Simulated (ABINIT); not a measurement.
A run of ABINIT 10.8.3 (patched build) is set up as follows.

File run.abi:

```
# Datasets
ndtset 2

# Pseudopotentials
pp_dirpath "./"
pseudos "Zn.GGA_PBE-JTH.xml"

# Structure
acell 3*1.0
rprim
     5.0455687528     0.0000000000     0.0000000000
    -2.5227843764     4.3695907164     0.0000000000
     0.0000000000     0.0000000000     9.3843799349
ntypat 1
znucl 30
natom 2
typat 1 1
xred
            2/3            1/3            3/4
            1/3            2/3            1/4

# Plane-wave basis
ecut 16.0
pawecutdg 32.0

# Exchange and correlation
ixc -116133

# SCF cycle
nstep 80

# Output
iomode 3
prteig 0
prtebands 0
prtwf 0

# Dataset 1: electrons
kptopt1 1
ngkpt1 8 8 4
nshiftk1 1
shiftk1 0.0 0.0 0.0
nband1 16
occopt1 3
tsmear1 0.2 eV
tolvrs1 1.0e-10
prtden1 1

# Dataset 2: positron in the electrons' density
positron2 1
ixcpositron2 1
getden2 1
kptopt2 0
nkpt2 1
kpt2 0.0 0.0 0.0
nband2 1
occopt2 2
occ2 1.0
posocc2 1.0
toldfe2 1.0e-7
nline2 10
nnsclo2 2
optforces2 0
optstress2 0
prtden2 0
```

Potentials or basis: JTH PAW PBE v2.0.

The run is started by

```sh
$ abinit run.abi > log 2>&1
```

Q: What does it give for the positron lifetime, one positron a cell?

A: 163 ps.

Q: What does it give for the positron lifetime, core in the independent-particle model?

A: 152 ps.

Q: What does it give for the positron lifetime?

A: 149 ps.

Q: Predict the band gap on the k mesh.

A: None (metal or under the smearing width).

Caveat: the PAW basis is incomplete for the positron.

Cost: the ABINIT run behind this (2 atoms in its input) needed 9.5 s of wall time on one thread of AMD EPYC 9R45 (Zen 5). The host was shared with other jobs, which can slow a run.
